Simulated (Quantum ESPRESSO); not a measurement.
SnS2 (Berndtite-2T): zone-centre phonons under several settings

```
CELL_PARAMETERS angstrom
3.63900 0.00000 0.00000
-1.81950 3.15147 0.00000
0.00000 0.00000 5.86800
ATOMIC_POSITIONS crystal
Sn 0.00000 0.00000 0.00000
S 0.66667 0.33333 0.75000
S 0.33333 0.66667 0.25000
```

All runs used Quantum ESPRESSO 7.5; k mesh 6 × 6 × 4, shifted; no spin polarisation; cutoff 980 eV; occupations smeared at first, fixed for the response.

```tsv
level	potentials	geometry	volume (Å³/atom)	pressure (GPa)	lowest optical mode without the field (cm⁻¹)	highest optical mode without the field (cm⁻¹)	sum of the Born charges (e)
AM05	PseudoDojo 0.4.1 SR PBE standard	relaxed cell	24.53	0.2	196	340	-0.13
LDA	PseudoDojo 0.4.1 SR LDA standard	given cell, atoms relaxed	22.43	?	?	?	?
```

Question: What stands in the row left open?

Answer: Pressure -0.6 GPa; lowest optical mode without the field 204 cm⁻¹; highest optical mode without the field 337 cm⁻¹; sum of the Born charges -0.15 e.

Caveats: the potentials were made for another functional, which shifts forces and pressure (some runs); the layers were relaxed without a dispersion term, so their spacing and the soft interlayer modes are unreliable (some runs); this functional lacks dispersion, which binds the layers, so the pressure and a relaxed spacing across them are unreliable (some runs).

For the row left open. Caveat: the mesh is thin for the dielectric tensor, Born charges and intensities, which usually come out too large; the Born charges break their sum rule by 0.15 e, a sign of too thin a mesh.

Wall-clock times: LDA phonon run, 15 min; AM05 phonon run, 25 min. They ran on one thread of Arm Neoverse V1. This isn't a like-for-like benchmark. The hosts were shared with other jobs.
